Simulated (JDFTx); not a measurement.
NbRu:

```xyz
2
Lattice="3.0000 0.0000 0.0000 0.0000 3.0000 0.0000 0.0000 0.0000 3.3800" Properties=species:S:1:pos:R:3 pbc="T T T"
Ru    1.5000    1.5000    1.6900
Nb    0.0000    0.0000    0.0000
```

| Item | Value |
| --- | --- |
| Program | JDFTx 1.7.0 (patched build) |
| Task | single point |
| Functional | PBEsol |
| Potentials or basis | PseudoDojo-SR-PBEsol-0.4.1-standard with smoothed tails |
| Cutoff | 1143 eV |
| Density cutoff | 9143 eV |
| k mesh | 9 × 9 × 8 |
| Occupations | fermi-dirac, width 0.05 eV |
| Spin | no spin polarisation |

On this cell: pressure 4.9 GPa; largest force under 0.003 eV/Å; band gap on the k mesh none (metal or under the smearing width).

The same run follows on a disturbed copy (atoms moved at random, drawn with an rms of 0.05 Å):

```
Ru Nb
1.0
     3.00000    0.00000    0.00000
     0.00000    3.00000    0.00000
     0.00000    0.00000    3.38000
Ru Nb
1 1
Cartesian
  1.4928 1.5349 1.7247
  -0.0354 -0.0095 -0.0319
```

Question: What changes?

Answer: The energy (extrapolated to zero smearing) moves by +7.9 meV/atom; pressure 5.5 GPa; largest force 0.380 eV/Å; band gap on the k mesh none (metal or under the smearing width).

Forces on the atoms (eV/Å):
```
Ru  -0.142 -0.220 -0.275
Nb   0.142  0.220  0.275
```

Stress tensor (GPa, compression positive):
```
6.33 0.04 0.03
0.04 6.11 0.05
0.03 0.05 4.04
```

Of two timed runs behind this (PBEsol single point; inputs of 2 atoms), the shorter took 3.3 min of wall time and the longer 14 min, on one thread of Arm Neoverse V1. Launch command: `jdftx -c 1 -i NbRu.in -o NbRu.out`. The hosts were shared, so the times are rough.
